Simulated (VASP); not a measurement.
Crystal: TiOs.

```xyz
2
Lattice="3.0360 0.0000 0.0000 0.0000 3.0360 0.0000 0.0000 0.0000 3.0360" Properties=species:S:1:pos:R:3 pbc="T T T"
Ti    0.0000    0.0000    0.0000
Os    1.5180    1.5180    1.5180
```

The cell comes from a database or a generator and needn't be the stable form of this composition.

The cell isn't the ideal one: V -> Ti on all its sites, in the parent's cell.

| Item | Value |
| --- | --- |
| Program | VASP 6.6.1 |
| Task | relaxation of cell and atoms |
| Functional | PBEsol |
| Potentials or basis | VASP PAW PBE potentials, release 64 (Ti_sv, Os) |
| Cutoff | 600 eV |
| k mesh | 14 × 14 × 14 |
| Occupations | gaussian, width 0.1 eV |
| Spin | no spin polarisation |

At the start: pressure 7.3 GPa; volume 13.99 Å³/atom.

**Question.** How do energy, volume and symmetry change on relaxing?

**Answer.** Over 4 steps the energy falls by 8.1 meV/atom and the volume is 14.35 Å³/atom (+2.6 %); space group Pm-3m (No. 221, to 0.05 Å).

The path:
| step | energy change (eV) | largest force (eV/Å) | pressure (GPa) | volume (Å³) |
| --- | --- | --- | --- | --- |
| 1 | 0.0000 | 0.0000 | 7.28 | 27.98 |
| 2 | 0.0810 | 0.0000 | -15.22 | 30.64 |
| 3 | -0.0161 | 0.0000 | -0.25 | 28.73 |
| 4 | -0.0161 | 0.0000 | -0.02 | 28.70 |

Final structure:
```cif
data_structure
_symmetry_space_group_name_H-M 'P 1'
_symmetry_Int_Tables_number 1
_cell_length_a 3.0618
_cell_length_b 3.0618
_cell_length_c 3.0618
_cell_angle_alpha 90.000
_cell_angle_beta 90.000
_cell_angle_gamma 90.000
_cell_volume 28.70
loop_
_atom_site_label
_atom_site_type_symbol
_atom_site_fract_x
_atom_site_fract_y
_atom_site_fract_z
_atom_site_occupancy
Ti1 Ti 0.00000 0.00000 0.00000 1
Os1 Os 0.50000 0.50000 0.50000 1
```

Caveat: the PAW data sets were made with another functional, which shifts forces and pressure a little.

The PBEsol cell relaxation behind this (2 atoms in its input) took 1.8 min of wall time on one MPI rank of Intel Xeon Platinum 8488C (Sapphire Rapids). Launch command: `mpirun -np 1 vasp_std > vasp.out`. The host was shared, so the time is rough.
